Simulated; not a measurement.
## AlAs films: biaxial stress and wafer bow

Plane-wave DFT, PBE, scalar-relativistic PAW potentials, cutoff 420 eV, no spin-orbit coupling; no spin polarisation. AlAs in space group P6_3mc, the wurtzite form, not the usual zinc blende, strained equally along a and b of the conventional cell, with c and the atoms relaxed within the symmetry (a film with c along the normal). Stress is the in-plane mean, tension positive.

| strain (%) | stress (GPa) | E − E(0) (meV/atom) |
| --- | --- | --- |
| -3.0 | -5.11 | 21.6 |
| -2.0 | -3.31 | 9.4 |
| -1.0 | ? | 2.3 |
| +0.0 | -0.01 | 0.0 |
| +1.0 | 1.49 | 2.2 |
| +2.0 | 2.88 | 8.7 |
| +3.0 | 4.17 | 19.2 |

**Question.** Fit the stress, get the biaxial modulus and predict the missing row.

**Answer.** A parabola through the given rows is σ = -0.01 + 1.547 ε -0.0513 ε² GPa (ε in %), so M = dσ/dε = 155 GPa at zero. It predicts -1.61 GPa at -1.0 %; the run gave -1.61 GPa. The miss is 0.00 GPa, so the fit holds. The negative square term means that the film is stiffer in compression than in tension. The energies check it: E/V = Mε² at small strain, and a cubic fit with V = 23.49 Å³/atom gives M = 155 GPa, in agreement.

**Question.** How much does a 100 nm film at +0.2 % strain bow a 300 mm Si(001) wafer 775 μm thick?

**Answer.** The fit, without its small constant, gives σ = 0.31 GPa. Stoney's formula, κ = 6σt_f/(M_s t_s²) with M_s = 180.5 GPa for Si(001) (literature), gives |κ| = 1.72×10⁻³ m⁻¹ and a bow κr²/2 = 19.3 μm at r = 150 mm, with the film side concave (tension pulls the edges up). This assumes a single-crystal or fully textured, unrelaxed film at 0 K.

Cost: about 4 core-minutes for the runs cited, on Intel Xeon Processor @ 2.70GHz (shared hosts).